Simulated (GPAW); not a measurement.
# Cu2O (Cuprite) (Pn-3m) in GPAW: a series of runs, part 2 of 2

GPAW 26.7.0. Earlier steps stand in the parts before.

## (3) Equation of state, optB88-vdW

File run.py:

```python
from ase import Atoms
from ase.eos import EquationOfState
from ase.io import Trajectory
from ase.units import GPa
from gpaw import GPAW, PW

atoms = Atoms(['Cu', 'Cu', 'Cu', 'Cu', 'O', 'O'],
              cell=[[4.26, 0.0, 0.0],
                    [0.0, 4.26, 0.0],
                    [0.0, 0.0, 4.26]],
              scaled_positions=[[0.75, 0.25, 0.75],
                                [0.75, 0.75, 0.25],
                                [0.25, 0.75, 0.75],
                                [0.25, 0.25, 0.25],
                                [0.5, 0.5, 0.5],
                                [0.0, 0.0, 0.0]],
              pbc=True)

traj = Trajectory('eos.traj', 'w')
volumes, energies = [], []
for x in [0.94, 0.96, 0.98, 1.0, 1.02, 1.04, 1.06]:
    a = atoms.copy()
    a.set_cell(atoms.cell * x**(1 / 3), scale_atoms=True)
    calc = GPAW(mode=PW(800),
                xc={'name': 'optB88-vdW', 'backend': 'libvdwxc'},
                kpts={'size': (5, 5, 5), 'gamma': True},
                occupations={'name': 'fermi-dirac', 'width': 0.05},
                nbands=51,
                convergence={'density': 1e-05, 'energy': 1e-05},
                maxiter=150,
                legacy_gpaw=True,
                txt=f'eos-{x:.2f}.txt')
    a.calc = calc
    energies.append(a.get_potential_energy(force_consistent=True))
    volumes.append(a.get_volume())
    calc.write(f'eos-{x:.2f}.gpw')
    traj.write(a)
    print(f'{x:.2f} {volumes[-1]:10.4f} A^3 {energies[-1]:14.6f} eV', flush=True)

v0, e0, B = EquationOfState(volumes, energies, eos='birchmurnaghan').fit()
print(f'V0 = {v0:.4f} A^3, E0 = {e0:.6f} eV, B0 = {B / GPa:.2f} GPa')
```

Potentials or basis: GPAW PAW data sets (gpaw-data 1.2.1), pw.

Run with:

```bash
OMP_NUM_THREADS=1 python run.py
```

Standard output:

```text
___ ___ ___ _ _ _
 |   |   |_  | | | |
 | | | | | . | | | |
 |__ |  _|___|_____|  26.7.0
 |___|_|

Input parameters:
  convergence: {density: 1e-05,
                energy: 1e-05}
  kpts: {gamma: True,
         size: (5, 5, 5)}
  maxiter: 150
  mode: {ecut: 800.0,
         name: pw}
  nbands: 51
  occupations: {name: fermi-dirac,
                width: 0.05}
  xc: {backend: libvdwxc,
       name: optB88-vdW}

System changes: positions, numbers, cell, pbc, initial_charges, initial_magmoms

Initialize ...

species:
  Cu:
    name:    Copper
    Z:       29.0
    valence: 11
    core:    18
    charge:  0.0  # [|e|]
    compensation charges:
      type: gauss
      rc: 0.33  # [Å]
      lmax: 2
    cutoffs:
      filter: 2.06  # [Å]
      core: 2.43  # [Å]
    projectors
    | kind |    occ | energy [eV] | rcut [Å] |
    |------|--------|-------------|----------|
    |   4s |  1.000 |      -4.609 |    1.164 |
    |   4p |  0.000 |      -0.698 |    1.164 |
    |   3d | 10.000 |      -5.039 |    1.058 |
    |    s |        |      22.603 |    1.164 |
    |    p |        |      26.513 |    1.164 |
    |    d |        |      22.172 |    1.058 |

    Using partial waves for Cu as LCAO basis

  O:
    name:    Oxygen
    Z:       8.0
    valence: 6
    core:    2
    charge:  0.0  # [|e|]
    compensation charges:
      type: gauss
      rc: 0.21  # [Å]
      lmax: 2
    cutoffs:
      filter: 1.17  # [Å]
      core: 0.83  # [Å]
    projectors
    | kind |    occ | energy [eV] | rcut [Å] |
    |------|--------|-------------|----------|
    |   2s |  2.000 |     -23.961 |    0.688 |
    |   2p |  4.000 |      -9.029 |    0.598 |
    |    s |        |       3.251 |    0.688 |
    |    p |        |      18.182 |    0.598 |
    |    d |        |       0.000 |    0.619 |

    Using partial waves for O as LCAO basis

Reference energy: -184167.511967  # eV

Spin-paired calculation

Convergence criteria:
 Maximum [total energy] change in last 3 cyles: 1e-05 eV / valence electron
 Maximum integral of absolute [dens]ity change: 1e-05 electrons / valence electron
 Maximum integral of absolute [eigenst]ate change: 4e-08 eV^2 / valence electron
 Maximum number of scf [iter]ations: 150
 (Square brackets indicate name in SCF output, whereas a 'c' in
 the SCF output indicates the quantity has converged.)

Symmetries present (total): 24

  ( 1  0  0)  ( 1  0  0)  ( 1  0  0)  ( 1  0  0)  ( 0  1  0)  ( 0  1  0)
[... 23 lines left out ...]
   5:     0.40000000    0.20000000    0.00000000         24/125
   6:     0.40000000    0.20000000    0.20000000         24/125
   7:     0.40000000    0.40000000    0.00000000         12/125
   8:     0.40000000    0.40000000    0.20000000         24/125
   9:     0.40000000    0.40000000    0.40000000          8/125

Wave functions: Plane wave expansion
  Cutoff energy: 800.000 eV
  Number of coefficients (min, max): 3720, 3759
  Pulay-stress correction: 0.000000 eV/Ang^3 (de/decut=0.000000)
  Using FFTW library
  ScaLapack parameters: grid=1x1, blocksize=None
  Wavefunction extrapolation:
    Improved wavefunction reuse through dual PAW basis

Occupation numbers: Fermi-Dirac:
  width: 0.0500  # eV

Eigensolver
   Davidson(niter=2)

Densities:
  Coarse grid: 28*28*28 grid
  Fine grid: 56*56*56 grid
  Total Charge: 0.000000

Density mixing:
  Method: separate
  Backend: msr1
  Linear mixing parameter: 0.05
  old densities: 10
  Width of damping distribution: 1.1
  Damping of long wavelength oscillations: 20

Hamiltonian:
  XC and Coulomb potentials evaluated on a 56*56*56 grid
  Using the optB88 Exchange-Correlation functional
  External potential:
    NoExternalPotential

XC parameters: optB88 with libvdwxc
  Mode: serial
  Semilocal: GGA_X_OPTB88_VDW+LDA_C_PW with 2 nearest neighbor stencil
  Corresponding non-local functional: vdW-DF
  Local blocksize: 56 x 56 x 56
  PAW datasets: PBE

Number of atoms: 6
Number of atomic orbitals: 44
Number of bands in calculation: 51
Number of valence electrons: 56
Bands to converge: occupied

... initialized

Initializing position-dependent things.

Density initialized from atomic densities
Creating initial wave functions:
  44 bands from LCAO basis set
  7 bands from random numbers

    .---------.
   /|         |
  / | Cu      |
 *  |         |
 |  |  O CuCu |
 |  .---------.
 | /Cu       /
 |/         /
 O---------*

Atomic positions and initial magnetic moments

Positions:
   0 Cu     3.129778    1.043259    3.129778    ( 0.0000,  0.0000,  0.0000)
   1 Cu     3.129778    3.129778    1.043259    ( 0.0000,  0.0000,  0.0000)
   2 Cu     1.043259    3.129778    3.129778    ( 0.0000,  0.0000,  0.0000)
   3 Cu     1.043259    1.043259    1.043259    ( 0.0000,  0.0000,  0.0000)
   4 O      2.086518    2.086518    2.086518    ( 0.0000,  0.0000,  0.0000)
   5 O      0.000000    0.000000    0.000000    ( 0.0000,  0.0000,  0.0000)

Unit cell:
           periodic     x           y           z      points  spacing
  1. axis:    yes    4.173037    0.000000    0.000000    28     0.1490
  2. axis:    yes    0.000000    4.173037    0.000000    28     0.1490
  3. axis:    yes    0.000000    0.000000    4.173037    28     0.1490

  Lengths:   4.173037   4.173037   4.173037
  Angles:   90.000000  90.000000  90.000000

Effective grid spacing dv^(1/3) = 0.1490

iter:   1  -120.565587
iter:   2  -118.446490   -1.74  -1.29
iter:   3  -115.014113   -1.33  -1.38
iter:   4  -114.961644   -3.12  -1.82
iter:   5  -114.924376   -3.22  -1.97
iter:   6  -114.923289   -4.80  -2.88
iter:   7  -114.923334   -5.54  -3.26
iter:   8  -114.923310c  -6.05  -3.66
iter:   9  -114.923309c  -6.93  -4.21
iter:  10  -114.923309c  -7.98c -4.59
iter:  11  -114.923308c  -7.88c -4.68
iter:  12  -114.923308c  -9.41c -5.54c

Converged after 12 iterations.

Dipole moment: (0.000000, 0.000000, 0.000000) |e|*Ang

Energy contributions relative to reference atoms: (reference = -184167.511967)

Kinetic:        +34.777433
Potential:      -38.051867
External:        +0.000000
XC:            -112.168016
Entropy (-ST):   -0.000011
Local:           +0.519147
SIC:             +0.000000
--------------------------
Free energy:   -114.923314
Extrapolated:  -114.923308

Non-local optB88 correlation energy: 3.253351
Semilocal GGA_X_OPTB88_VDW+LDA_C_PW energy: -339.688169
(Not including atomic contributions)
Showing only first 2 kpts
 Kpt  Band  Eigenvalues  Occupancy
  0    26      5.88077    1.99970
  0    27      5.88077    1.99970
  0    28      6.68361    0.00141
  0    29      7.06606    0.00000

  1    26      5.77545    1.99996
  1    27      5.77545    1.99996
  1    28      7.03317    0.00000
  1    29      7.71502    0.00000

Fermi level: 6.32070

Gap: 0.803 eV
Transition (v -> c):
  (s=0, k=0, n=27, [0.00, 0.00, 0.00]) -> (s=0, k=0, n=28, [0.00, 0.00, 0.00])
No difference between direct/indirect transitions
Writing to eos-0.94.gpw (mode='')
```

stdout:

```text
0.94    72.6702 A^3    -114.923314 eV
0.96    74.2164 A^3    -115.067142 eV
0.98    75.7626 A^3    -115.176888 eV
1.00    77.3088 A^3    -115.256474 eV
1.02    78.8550 A^3    -115.308564 eV
1.04    80.4011 A^3    -115.338017 eV
1.06    81.9473 A^3    -115.343906 eV
V0 = 81.6807 A^3, E0 = -115.344404 eV, B0 = 108.25 GPa
```

What came out:

```yaml
Equilibrium_volume: "13.61 Å³/atom (rough: see the caveat)"
Bulk_modulus: 108 GPa (rough)
```

Energy against volume, from the lowest point:
| volume (Å³/atom) | energy (meV/atom) |
| --- | --- |
| 12.112 | 70.10 |
| 12.369 | 46.13 |
| 12.627 | 27.84 |
| 12.885 | 14.57 |
| 13.142 | 5.89 |
| 13.400 | 0.98 |
| 13.658 | 0.00 |

Caveat: with these Cu and Au data sets, volumes or pressures lay over 1.5 % or 2 GPa off other programs in two to four cells of ten; the minimum lies near or beyond the end of the volumes run; the PAW data sets were made with another functional, which shifts forces and pressure a little; the run has no spin polarisation.

## (4) Band structure, PBE+U

File run.py:

```python
from ase.dft.bandgap import bandgap
from ase.io import read, write
from ase.units import GPa
from gpaw import GPAW, PW

atoms = read('Cu2O.cif')

calc = GPAW(mode=PW(800),
            xc='PBE',
            kpts={'size': (5, 5, 5), 'gamma': True},
            occupations={'name': 'fermi-dirac', 'width': 0.05},
            setups={'Cu': ':d,5.3'},
            nbands=51,
            convergence={'density': 1e-05, 'energy': 1e-05},
            maxiter=150,
            txt='gpaw.txt')
atoms.calc = calc
energy = atoms.get_potential_energy()
forces = atoms.get_forces()
stress = atoms.get_stress()
calc.write('gs.gpw')
write('result.traj', atoms)
print(f'Energy: {energy:.6f} eV')
print('Forces (eV/A):')
print(forces.round(4))
print('Stress (GPa):', (stress / GPa).round(3))
print('Fermi level:', round(calc.get_fermi_level(), 4), 'eV')
print(f'Gap: {bandgap(calc)[0]:.4f} eV, direct: {bandgap(calc, direct=True)[0]:.4f} eV')

path = atoms.cell.bandpath('GXMGRX,MR', npoints=100, eps=1e-4)
bs_calc = calc.fixed_density(kpts=path, symmetry='off', nbands=72,
                             convergence={'bands': 'CBM+6.0', 'eigenstates': 1e-6}, txt='bands.txt')
bs = bs_calc.band_structure()
bs.write('bs.json')
print(f'Gap on the path: {bandgap(bs_calc)[0]:.4f} eV')
```

File Cu2O.cif:

```cif
data_Cu2O
_cell_length_a 4.26000000
_cell_length_b 4.26000000
_cell_length_c 4.26000000
_cell_angle_alpha 90.00000000
_cell_angle_beta 90.00000000
_cell_angle_gamma 90.00000000
_space_group_name_H-M_alt 'Pn-3m'
_space_group_name_Hall 'P 4n 2 3 -1n'
_space_group_IT_number 224
loop_
_space_group_symop_operation_xyz
'x,y,z'
'-y+1/2,x+1/2,z+1/2'
'-x,-y,z'
'y+1/2,-x+1/2,z+1/2'
'x,-y,-z'
'-y+1/2,-x+1/2,-z+1/2'
'-x,y,-z'
'y+1/2,x+1/2,-z+1/2'
'z,x,y'
'z+1/2,-y+1/2,x+1/2'
'z,-x,-y'
'z+1/2,y+1/2,-x+1/2'
'-z,x,-y'
'-z+1/2,-y+1/2,-x+1/2'
'-z,-x,y'
'-z+1/2,y+1/2,x+1/2'
'y,z,x'
'x+1/2,z+1/2,-y+1/2'
'-y,z,-x'
'-x+1/2,z+1/2,y+1/2'
'-y,-z,x'
'-x+1/2,-z+1/2,-y+1/2'
'y,-z,-x'
'x+1/2,-z+1/2,y+1/2'
'-x+1/2,-y+1/2,-z+1/2'
'y,-x,-z'
'x+1/2,y+1/2,-z+1/2'
'-y,x,-z'
'-x+1/2,y+1/2,z+1/2'
'y,x,z'
'x+1/2,-y+1/2,z+1/2'
'-y,-x,z'
'-z+1/2,-x+1/2,-y+1/2'
'-z,y,-x'
'-z+1/2,x+1/2,y+1/2'
'-z,-y,x'
'z+1/2,-x+1/2,y+1/2'
'z,y,x'
'z+1/2,x+1/2,-y+1/2'
'z,-y,-x'
'-y+1/2,-z+1/2,-x+1/2'
'-x,-z,y'
'y+1/2,-z+1/2,x+1/2'
'x,-z,-y'
'y+1/2,z+1/2,-x+1/2'
'x,z,y'
'-y+1/2,z+1/2,x+1/2'
'-x,z,-y'
loop_
_atom_site_label
_atom_site_type_symbol
_atom_site_symmetry_multiplicity
_atom_site_Wyckoff_symbol
_atom_site_fract_x
_atom_site_fract_y
_atom_site_fract_z
_atom_site_occupancy
Cu1 Cu 4 b 0.7500000000 0.2500000000 0.7500000000 1
O1 O 2 a 0.5000000000 0.5000000000 0.5000000000 1
```

Run with:

```bash
OMP_NUM_THREADS=1 python run.py
```

It converged, with:

```yaml
Free_energy: -26.2276 eV
Pressure: 5.8 GPa
Band_gap_on_the_k_mesh: 0.82 eV, direct
Band_gap_along_the_path: 0.82 eV, direct
```

Levels at the corners of the path, in eV from the valence-band top:
| point | band 24 | band 25 | band 26 | band 27 | band 28 | band 29 | band 30 | band 31 | band 32 | band 33 |
| --- | --- | --- | --- | --- | --- | --- | --- | --- | --- | --- |
| Γ | -2.38 | -2.38 | 0.00 | 0.00 | 0.00 | 0.82 | 2.02 | 2.02 | 8.64 | 8.64 |
| X | -2.49 | -1.63 | -1.63 | -0.27 | -0.27 | 2.76 | 2.76 | 4.88 | 4.88 | 8.27 |
| M | -1.98 | -1.65 | -1.65 | -0.60 | -0.60 | 2.46 | 2.46 | 4.45 | 4.45 | 7.58 |
| Γ | -2.38 | -2.38 | 0.00 | 0.00 | 0.00 | 0.82 | 2.02 | 2.02 | 8.64 | 8.64 |
| R | -2.43 | -1.03 | -0.72 | -0.72 | -0.72 | 3.21 | 3.21 | 3.21 | 5.47 | 5.47 |
| X | -2.49 | -1.63 | -1.63 | -0.27 | -0.27 | 2.76 | 2.76 | 4.88 | 4.88 | 8.27 |
| M | -1.98 | -1.65 | -1.65 | -0.60 | -0.60 | 2.46 | 2.46 | 4.45 | 4.45 | 7.58 |
| R | -2.43 | -1.03 | -0.72 | -0.72 | -0.72 | 3.21 | 3.21 | 3.21 | 5.47 | 5.47 |

Caveat: with these Cu and Au data sets, volumes or pressures lay over 1.5 % or 2 GPa off other programs in two to four cells of ten.

## (5) Against experiment

Step 4. Against the measured gap of Cu2O, 2.17 eV (direct; quoted in “Importance of surface oxygen vacancies for ultrafast hot carrier relaxation and transport in Cu2O”, 2021, arxiv:2103.03167), the calculated 0.82 eV is off by -1.35 eV. So large a miss can be the level of theory's own, or it may mean another phase, state or a wrong row. The value is that of PBE+U, without temperature or zero-point motion.
